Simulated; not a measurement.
## ThNF: relax at fixed volume, PBE (computed with an electronic-structure code, plane waves, PAW)

```
F N Th
1.0
     2.00792    1.15927    6.83878
    -2.00792    1.15927    6.83878
     0.00000   -2.31854    6.83878
F N Th
2 2 2
Direct
  0.13105 0.13105 0.13105
  0.86895 0.86895 0.86895
  0.62300 0.62300 0.62300
  0.37700 0.37700 0.37700
  0.73798 0.73798 0.73798
  0.26202 0.26202 0.26202
```

Run with:

```bash
dft run input.yaml --threads 8 --pin off --max-ram 12288MiB --backend cpu --events-out ev --progress --plain --runs-dir out
```

input.yaml:

```yaml
crystal:
  lattice:
    - [2.0079180847, 1.1592720467, 6.838775249]
    - [-2.0079180847, 1.1592720467, 6.838775249]
    - [0.0, -2.3185440934, 6.838775249]
  atoms:
    - { symbol: F, position: [0.1310548869, 0.1310548869, 0.1310548869] }
    - { symbol: F, position: [0.8689451131, 0.8689451131, 0.8689451131] }
    - { symbol: "N", position: [0.6230005211, 0.6230005211, 0.6230005211] }
    - { symbol: "N", position: [0.3769994789, 0.3769994789, 0.3769994789] }
    - { symbol: Th, position: [0.7379822911, 0.7379822911, 0.7379822911] }
    - { symbol: Th, position: [0.2620177089, 0.2620177089, 0.2620177089] }
basis:
  ecutwfc: 420
  ecutrho_ratio: 4
kpoints:
  mp_grid: { grid: [6, 6, 6] }
hamiltonian:
  xc: pbe
scf:
  occupations: { method: gaussian, width: 0.05 }
output:
  forces: true
  stress: true
  eigenvalues: true
relax:
  f_tol: 0.01
  max_steps: 40
  cell: { stress_tol: 0.1, fix: [volume] }
```

Output (shortened):

```
Engine: dft, aarch64-unknown-linux-gnu
Crystal: 6 atoms, lattice volume = 95.513 Å³
Basis set: ecut = 420 eV, 1883 PW (Γ), FFT grids on a1−a3, a2−a3, a3, exchange–correlation on 54×54×100 points (8 copies of the dense FFT grid, shifted against one another)
Bands: 30, of which v1, the nominal top of the filled ones, is band 24 counted from 1 (23 counted from 0)
Symmetry: 12 space group operations
Space group: R-3m (ITA 166), of the structure as read, at distance tolerance 4.6e-5 Å
k-points: 32 of 216
Initial wavefunctions: pseudopotential atomic-orbital guess
Functional: x = pbe(κ = 0.804, μ = 0.2195149727645171), c = pbe(β = 0.06672455060314922)
SCF iter   1: F=—  HF=-28863.468785 eV  |F-HF|=—  |Δ(HF+E_count)|=         —  Δρ=3.39e-3  dr2=1.05e-2  ethr=1.77e-3  ⟨swp⟩=5.3  Hψ=4292  notcnv=0
[…]
Internal energy: -28863.472876 eV  (E = F + TS)
E sigma→0 (E₀):  -28863.472876 eV
Fermi energy:    13.026672 eV
--- Forces (eV/Å), atoms counted from 1 ---
  atom   1  F      0.00000000     0.00000000    -0.00162315
  atom   2  F      0.00000000    -0.00000000     0.00162315
  atom   3  N      0.00000000     0.00000000     0.00692626
  atom   4  N      0.00000000    -0.00000000    -0.00692626
  atom   5  Th     0.00000000    -0.00000000    -0.00046864
  atom   6  Th     0.00000000     0.00000000     0.00046864
--- Stress (GPa, compression-positive) ---
       -0.173062       0.000000       0.000000
        0.000000      -0.173062      -0.000000
        0.000000      -0.000000      -0.205203
  P = ⅓ Tr σ = -0.1838 GPa (-1.838 kbar)
--- Relaxed structure (1 steps of the walk, 1 accepted, 1 SCFs on fresh bases) ---
  F+E_penalty+E_count = -28863.47287575 eV   max|allowed force component| = 6.926e-3 eV/Å   (the final SCF, on the basis selected at the relaxed cell)
  cell:  # Å, volume = 95.5127 Å³
    - [2.0079180846893805, 1.1592720467061313, 6.838775249]
    - [-2.0079180846893805, 1.1592720467061313, 6.838775249]
    - [0.0, -2.3185440934122625, 6.838775249]
  atoms:
    - { symbol: F, position: [0.13105488689999997, 0.13105488689999997, 0.13105488689999997] }
    - { symbol: F, position: [0.8689451131, 0.8689451131, 0.8689451131] }
    - { symbol: N, position: [0.6230005210999999, 0.6230005210999999, 0.6230005210999999] }
    - { symbol: N, position: [0.37699947889999996, 0.37699947889999996, 0.37699947889999996] }
    - { symbol: Th, position: [0.7379822910999999, 0.7379822910999999, 0.7379822910999999] }
    - { symbol: Th, position: [0.2620177089, 0.2620177089, 0.2620177089] }
```

In short: gap on the mesh 2.27 eV; pressure -0.2 GPa; the cell vectors change by under 0.002 Å.

Time: 2 s on 8 threads of Arm Neoverse V2 (shared host), peak memory 0.54 GiB.

Caveats: its cell was relaxed in this study with PBE, without a dispersion term; spin–orbit coupling is left out; the structure was taken from the Materials Project database, whose cells are computed, and wasn't matched to a measured crystal.
